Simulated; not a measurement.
Ti2Ga: strain energy, fitted

Ti2Ga, P6_3/mmc, a = 4.475 Å, c = 5.386 Å. The structure is a COD entry; whether it is the stable form wasn't checked. The program: PBEsol, PAW, 420 eV, Γ-centred 12×12×8 mesh on 6 atoms, Gaussian smearing 0.10 eV; no spin polarisation. Series: equal strain along all axes, cell held, atoms fixed by symmetry; x is the strain in per cent. y is the free energy over the unstrained cell, V0 = 15.568 Å³/atom.

```tsv
x (%)	y (meV/atom)
-6.0	?
-4.0	103.94
-2.0	24.44
0.0	0.00
2.0	21.59
4.0	81.33
6.0	172.45
```

Q: Fit y = c2 x² + c3 x³ to the other rows, turn c2 into a modulus, and predict the missing energy.

A: Least squares on the rows shown. y = 5.8042 x² − 0.17015 x³. In eV per unit strain² c2 is 58.04; the stiffness is B for this strain (E = 9/2 B V0 ε², shape held): 2 × 58.04 × 160.2 / (9 × 15.568) = 133 GPa. At x = -6.0 the fit asked for gives 245.70 meV/atom. The run gave 248.91 meV/atom, so the fit is 3.21 meV/atom too low, 1.3 % of the span of the series, against an rms of 0.35 meV/atom on the fitted rows. The row lies outside the fitted range. With a term in x⁴ added, a fit to the same known rows predicts 248.77 meV/atom, so most of the miss is curvature that the known rows already hold.

Time and hardware: 7 of the runs behind this (PBEsol single point; inputs of 6 atoms) needed 14 to 38 s of wall time each (median 26 s), on one thread of Arm Neoverse V1 or Intel Xeon Platinum 8488C (Sapphire Rapids). The hosts were shared with other jobs. The program was a development build.
